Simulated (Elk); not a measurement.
**AgPt: computed DOS**

```cif
data_structure
_symmetry_space_group_name_H-M 'R-3m:H'
_symmetry_Int_Tables_number 166
_cell_length_a 2.7953
_cell_length_b 2.7953
_cell_length_c 14.2395
_cell_angle_alpha 90.000
_cell_angle_beta 90.000
_cell_angle_gamma 120.000
_cell_volume 96.36
loop_
_atom_site_label
_atom_site_type_symbol
_atom_site_symmetry_multiplicity
_atom_site_Wyckoff_symbol
_atom_site_fract_x
_atom_site_fract_y
_atom_site_fract_z
_atom_site_occupancy
Ag1 Ag 3 a 0.00000 0.00000 0.00000 1
Pt1 Pt 3 b 0.66667 0.33333 0.83333 1
```

The runs use the primitive cell with vectors (1.398, 0.807, 4.746), (-1.398, 0.807, 4.746), (0.000, -1.614, 4.746) Å, to which the k mesh refers.

The cell is the one relaxed in the Materials Project (mp-1229015), not relaxed further here; entries there can be hypothetical.

Spin polarisation is left out, and whether a magnetic state lies lower isn't shown here.

Spin–orbit coupling is left out, though it moves levels of the heavy atoms by tenths of an eV or more.

Method: DFT, PBE, all-electron APW+lo, Dirac cores, scalar-relativistic bands in Elk 11.2.3 with local patches.

The runs use a Γ-centred 14×14×14 k mesh, Fermi–Dirac smearing of 0.0272 eV, R·Kmax = 8 on the mean sphere radius, lmax = 10, no spin polarisation; no run of a second program bears this one out, and levels, gaps and moments can depend on Elk's basis and start.

Problem. Which of the resolved shells contributes most within 0.3 eV of the Fermi level?

Solution. Pt d, with 70 % of all states there; Ag d follows with 8 %.

Problem. Where is the centre of the filled Ag d states between -15 eV and the top of the filled states?

Solution. -3.97 eV from the Fermi level.

Problem. Tabulate the density of states.

Solution. States per eV and cell, averaged over 0.4 eV, from -8.6 to 5.9 eV, with energies (bin centres) from the Fermi level; empty bins are left out. The partial columns, the largest 5 alone, are parts inside the muffin-tin spheres by angular momentum, or the part between the spheres (interstitial), summed over atoms of an element.
```json
{"E (eV)": "-8.5", "total": "0.04", "Ag d": "0.00", "Pt d": "0.00", "interstitial": "0.02", "Pt s": "0.01", "Pt p": "0.00"}
{"E (eV)": "-8.1", "total": "0.11", "Ag d": "0.00", "Pt d": "0.00", "interstitial": "0.06", "Pt s": "0.03", "Pt p": "0.00"}
{"E (eV)": "-7.7", "total": "0.17", "Ag d": "0.00", "Pt d": "0.00", "interstitial": "0.09", "Pt s": "0.05", "Pt p": "0.00"}
{"E (eV)": "-7.4", "total": "0.25", "Ag d": "0.01", "Pt d": "0.01", "interstitial": "0.13", "Pt s": "0.07", "Pt p": "0.01"}
{"E (eV)": "-7.0", "total": "0.31", "Ag d": "0.02", "Pt d": "0.01", "interstitial": "0.15", "Pt s": "0.09", "Pt p": "0.01"}
{"E (eV)": "-6.6", "total": "0.55", "Ag d": "0.10", "Pt d": "0.05", "interstitial": "0.23", "Pt s": "0.11", "Pt p": "0.01"}
{"E (eV)": "-6.2", "total": "1.88", "Ag d": "0.75", "Pt d": "0.23", "interstitial": "0.59", "Pt s": "0.17", "Pt p": "0.02"}
{"E (eV)": "-5.8", "total": "3.58", "Ag d": "1.78", "Pt d": "0.54", "interstitial": "0.94", "Pt s": "0.15", "Pt p": "0.03"}
{"E (eV)": "-5.4", "total": "4.17", "Ag d": "2.18", "Pt d": "0.80", "interstitial": "0.95", "Pt s": "0.08", "Pt p": "0.04"}
{"E (eV)": "-5.0", "total": "3.21", "Ag d": "1.74", "Pt d": "0.65", "interstitial": "0.67", "Pt s": "0.03", "Pt p": "0.04"}
{"E (eV)": "-4.7", "total": "3.47", "Ag d": "2.01", "Pt d": "0.66", "interstitial": "0.66", "Pt s": "0.02", "Pt p": "0.05"}
{"E (eV)": "-4.3", "total": "4.42", "Ag d": "2.52", "Pt d": "0.95", "interstitial": "0.76", "Pt s": "0.02", "Pt p": "0.05"}
{"E (eV)": "-3.9", "total": "5.14", "Ag d": "2.99", "Pt d": "1.20", "interstitial": "0.76", "Pt s": "0.03", "Pt p": "0.05"}
{"E (eV)": "-3.5", "total": "3.94", "Ag d": "2.27", "Pt d": "1.00", "interstitial": "0.53", "Pt s": "0.02", "Pt p": "0.05"}
{"E (eV)": "-3.1", "total": "3.30", "Ag d": "1.44", "Pt d": "1.26", "interstitial": "0.46", "Pt s": "0.03", "Pt p": "0.05"}
{"E (eV)": "-2.7", "total": "3.15", "Ag d": "1.23", "Pt d": "1.33", "interstitial": "0.44", "Pt s": "0.03", "Pt p": "0.05"}
{"E (eV)": "-2.3", "total": "2.75", "Ag d": "0.93", "Pt d": "1.32", "interstitial": "0.37", "Pt s": "0.04", "Pt p": "0.04"}
{"E (eV)": "-2.0", "total": "2.98", "Ag d": "0.82", "Pt d": "1.63", "interstitial": "0.39", "Pt s": "0.04", "Pt p": "0.04"}
{"E (eV)": "-1.6", "total": "2.64", "Ag d": "0.59", "Pt d": "1.62", "interstitial": "0.31", "Pt s": "0.03", "Pt p": "0.04"}
{"E (eV)": "-1.2", "total": "2.63", "Ag d": "0.45", "Pt d": "1.81", "interstitial": "0.27", "Pt s": "0.02", "Pt p": "0.04"}
{"E (eV)": "-0.8", "total": "3.02", "Ag d": "0.47", "Pt d": "2.20", "interstitial": "0.26", "Pt s": "0.03", "Pt p": "0.04"}
{"E (eV)": "-0.4", "total": "1.98", "Ag d": "0.25", "Pt d": "1.48", "interstitial": "0.18", "Pt s": "0.02", "Pt p": "0.03"}
{"E (eV)": "0.0", "total": "0.93", "Ag d": "0.08", "Pt d": "0.66", "interstitial": "0.12", "Pt s": "0.01", "Pt p": "0.03"}
{"E (eV)": "0.4", "total": "0.76", "Ag d": "0.06", "Pt d": "0.51", "interstitial": "0.12", "Pt s": "0.01", "Pt p": "0.03"}
{"E (eV)": "0.7", "total": "0.70", "Ag d": "0.06", "Pt d": "0.41", "interstitial": "0.14", "Pt s": "0.02", "Pt p": "0.03"}
{"E (eV)": "1.1", "total": "0.68", "Ag d": "0.06", "Pt d": "0.33", "interstitial": "0.17", "Pt s": "0.02", "Pt p": "0.04"}
{"E (eV)": "1.5", "total": "0.66", "Ag d": "0.07", "Pt d": "0.28", "interstitial": "0.18", "Pt s": "0.02", "Pt p": "0.05"}
{"E (eV)": "1.9", "total": "0.61", "Ag d": "0.06", "Pt d": "0.22", "interstitial": "0.18", "Pt s": "0.02", "Pt p": "0.04"}
{"E (eV)": "2.3", "total": "0.58", "Ag d": "0.06", "Pt d": "0.19", "interstitial": "0.19", "Pt s": "0.03", "Pt p": "0.04"}
{"E (eV)": "2.7", "total": "0.55", "Ag d": "0.06", "Pt d": "0.16", "interstitial": "0.19", "Pt s": "0.03", "Pt p": "0.04"}
{"E (eV)": "3.1", "total": "0.52", "Ag d": "0.05", "Pt d": "0.14", "interstitial": "0.19", "Pt s": "0.03", "Pt p": "0.04"}
{"E (eV)": "3.4", "total": "0.51", "Ag d": "0.05", "Pt d": "0.12", "interstitial": "0.19", "Pt s": "0.04", "Pt p": "0.04"}
{"E (eV)": "3.8", "total": "0.47", "Ag d": "0.04", "Pt d": "0.11", "interstitial": "0.18", "Pt s": "0.04", "Pt p": "0.04"}
{"E (eV)": "4.2", "total": "0.41", "Ag d": "0.04", "Pt d": "0.08", "interstitial": "0.15", "Pt s": "0.03", "Pt p": "0.04"}
{"E (eV)": "4.6", "total": "0.46", "Ag d": "0.04", "Pt d": "0.09", "interstitial": "0.17", "Pt s": "0.05", "Pt p": "0.04"}
{"E (eV)": "5.0", "total": "0.51", "Ag d": "0.05", "Pt d": "0.08", "interstitial": "0.18", "Pt s": "0.06", "Pt p": "0.04"}
{"E (eV)": "5.4", "total": "0.46", "Ag d": "0.04", "Pt d": "0.07", "interstitial": "0.16", "Pt s": "0.06", "Pt p": "0.03"}
{"E (eV)": "5.8", "total": "0.64", "Ag d": "0.06", "Pt d": "0.11", "interstitial": "0.21", "Pt s": "0.11", "Pt p": "0.04"}
```

Cost: the Elk run behind this (2 atoms in its input) took 6.1 min of wall time on one thread (processor not recorded).
